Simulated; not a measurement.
## NaGdO2 (I4_1/amd)

Level of theory: PBE+U, U_eff = 5.0 eV (Dudarev form) on Gd f, fully localised double counting, collinear spin, scalar-relativistic, 420 eV, PAW set soft_2, 6×6×6 mesh, Gaussian smearing of 0.05 eV; plane-wave PAW code unnamed.

```
Na Gd O
1.0
    -2.33035    2.33035    5.25955
     2.33035   -2.33035    5.25955
     2.33035    2.33035   -5.25955
Na Gd O
2 2 4
Cartesian
  0.0000 0.0000 5.2595
  2.3304 0.0000 2.6298
  0.0000 0.0000 0.0000
  0.0000 2.3304 2.6298
  0.0000 0.0000 2.3037
  0.0000 2.3304 4.9335
  0.0000 2.3304 0.3261
  0.0000 0.0000 8.2154
```

The structure is that of a cell as deposited in COD, unrelaxed.

Cell and atoms stay fixed. Atoms count from 1 in the text and from 0 in parts of the program's output.

Two runs on this cell converged from different starts. The ends of their outputs, energies left out (λ are the eigenvalues of a shell's occupation matrix):

Run A:

```
Magnetization: 0.0000 μB (39.0000 up, 39.0000 down)
Absolute magnetization: 14.1267 μB (∫|ρ↑−ρ↓|, with the PAW one-centre terms)
Per-site moments (μB) at R_I (Å): [(0.00024, 0.97064), (-0.00024, 0.97064), (6.84384, 0.95027), (-6.84384, 0.95027), (0.00937, 0.95027), (-0.00937, 0.95027), (-0.00937, 0.95027), (0.00937, 0.95027)]
Fermi energy:    10.309310 eV
--- Forces (eV/Å), atoms counted from 1 ---
  atom   1  Na     0.00000000     0.00000000     0.00000000
  atom   2  Na     0.00000000     0.00000000     0.00000000
  atom   3  Gd     0.00000000     0.00000000     0.00000000
  atom   4  Gd     0.00000000     0.00000000     0.00000000
  atom   5  O      0.00000000     0.00000000     0.24983857
  atom   6  O      0.00000000     0.00000000     0.24983862
  atom   7  O      0.00000000     0.00000000    -0.24983862
  atom   8  O      0.00000000     0.00000000    -0.24983857
--- Stress (GPa, compression-positive) ---
        2.221860       0.000000       0.000000
        0.000000       2.221860       0.000000
        0.000000       0.000000       4.172259
  P = ⅓ Tr σ = 2.8720 GPa (28.720 kbar)
--- Löwdin populations: 8 sites ---
  site symbol       q [e]    m [muB]
     0     Na      8.2339     0.0006
     1     Na      8.2339    -0.0006
     2     Gd     17.0923     7.0121
     3     Gd     17.0923    -7.0121
     4      O      6.7850     0.0077
     5      O      6.7850    -0.0077
     6      O      6.7850    -0.0077
     7      O      6.7850     0.0077
--- Occupation matrices: 2 shells (run DFT+U table (all-electron-ortho-atomic); ε = 1.11e-4) ---
  Gd2 f_4F up     Tr n = 6.9957  λ = 0.999 0.999 0.999 1.000 1.000 1.000 1.000
  Gd2 f_4F dn     Tr n = 0.0600  λ = 0.001 0.005 0.005 0.005 0.013 0.013 0.017
  Gd3 f_4F up     Tr n = 0.0600  λ = 0.001 0.005 0.005 0.005 0.013 0.013 0.017
  Gd3 f_4F dn     Tr n = 6.9957  λ = 0.999 0.999 0.999 1.000 1.000 1.000 1.000
```

Run B:

```
Magnetization: 0.0000 μB (39.0000 up, 39.0000 down)
Absolute magnetization: 10.3319 μB (∫|ρ↑−ρ↓|, with the PAW one-centre terms)
Per-site moments (μB) at R_I (Å): [(0.00003, 0.97064), (-0.00003, 0.97064), (4.89924, 0.95027), (-4.89919, 0.95027), (0.01787, 0.95027), (-0.01532, 0.95027), (-0.01793, 0.95027), (0.01533, 0.95027)]
Fermi energy:    9.812246 eV
--- Forces (eV/Å), atoms counted from 1 ---
  atom   1  Na     0.00000000     0.00000000     0.00196330
  atom   2  Na     0.00000000     0.00000000    -0.00198116
  atom   3  Gd     0.00000000     0.00000000    -0.00612565
  atom   4  Gd     0.00000000     0.00000000     0.00638053
  atom   5  O      0.00000000     0.00000000     0.24231108
  atom   6  O      0.00000000     0.00000000     0.22420463
  atom   7  O      0.00000000     0.00000000    -0.24247165
  atom   8  O      0.00000000     0.00000000    -0.22424938
--- Stress (GPa, compression-positive) ---
        2.200754       0.000000       0.000000
        0.000000       1.751067       0.000000
        0.000000       0.000000       3.850756
  P = ⅓ Tr σ = 2.6009 GPa (26.009 kbar)
--- Löwdin populations: 8 sites ---
  site symbol       q [e]    m [muB]
     0     Na      8.2334     0.0013
     1     Na      8.2334    -0.0013
     2     Gd     17.1069     5.0232
     3     Gd     17.1068    -5.0231
     4      O      6.7776     0.0248
     5      O      6.7804    -0.0153
     6      O      6.7776    -0.0249
     7      O      6.7803     0.0154
--- Occupation matrices: 2 shells (run DFT+U table (all-electron-ortho-atomic); ε = 1.82e-2) ---
  Gd2 f_4F up     Tr n = 6.0226  λ = 0.027 0.999 0.999 0.999 1.000 1.000 1.000
  Gd2 f_4F dn     Tr n = 1.0543  λ = 0.001 0.006 0.006 0.009 0.014 0.020 0.998
  Gd3 f_4F up     Tr n = 1.0543  λ = 0.001 0.006 0.006 0.009 0.014 0.020 0.998
  Gd3 f_4F dn     Tr n = 6.0225  λ = 0.026 0.999 0.999 0.999 1.000 1.000 1.000
```

Q: Which run lies higher in energy, by how much, and why?

A: Run B, by 723.7 meV/atom. Run B has a gap of 2.46 eV; run A has a gap of 3.81 eV. Run B kept 4 symmetry operations, run A 8. On Gd4, N↑ − N↓ is 4.97 in size in run B against 6.94 in run A: with fewer parallel spins, run B lacks part of the exchange energy behind Hund's first rule. With J = 0 the Hubbard energy is (U/2) Σ λ(1 − λ), a penalty on fractional natural occupations. The sums Σ λ(1 − λ) over the cell's shells are 0.13 for run A and 0.17 for run B, which at U/2 = 2.50 eV give 0.32 and 0.43 eV per cell. Of the difference of 5.79 eV per cell, the Hubbard term gives 0.11 eV and all other terms 5.68 eV, so the Hubbard term itself makes little of it, though U shapes both states. The spins of the shells differ too (N↑ − N↓ by up to 2.0 an ion), so the other terms hold Hund's exchange. The other terms are taken on each state's own density, so they aren't the result of a run without U.

Every start opposed the Gd moments, so their parallel order wasn't tried.

In the lower state the fixed cell carries a pressure of 2.9 GPa (the cell is smaller than this level of theory would relax to) and forces up to 0.25 eV/Å; relaxing would change energies and could change the order of close states.

Run B started from: random orbitals: single harmonics, lower spin (5+2 electrons), moments Gd3 3.00; Gd4 -3.00 μB, occupations held until the density converged. Run A started from: typed shells with each spin channel wholly full or empty (7+0 electrons), moments Gd3 7.00; Gd4 -7.00 μB, occupations held for 12 iterations. At this level the cell was started in 7 ways. Run A holds the lowest state found for this cell, which doesn't make it the ground state. Spin–orbit coupling is left out. The value of U was drawn from a range and not derived for this compound; another value can change gaps, moments and the order of states. Gaps are Kohn–Sham gaps over the k-mesh alone and may be smaller between its points.

Timing: 11 timed runs behind this (inputs of 8 atoms) needed 8.2 s to 5.2 min of wall time each (median 13 s), on 8 threads of Arm Neoverse V2. Launch command: `dft run input.yaml --threads 8 --pin off --max-ram 12288MiB --backend cpu --events-out ev --progress --plain --runs-dir out`. The hosts were shared, and the program was a development build.
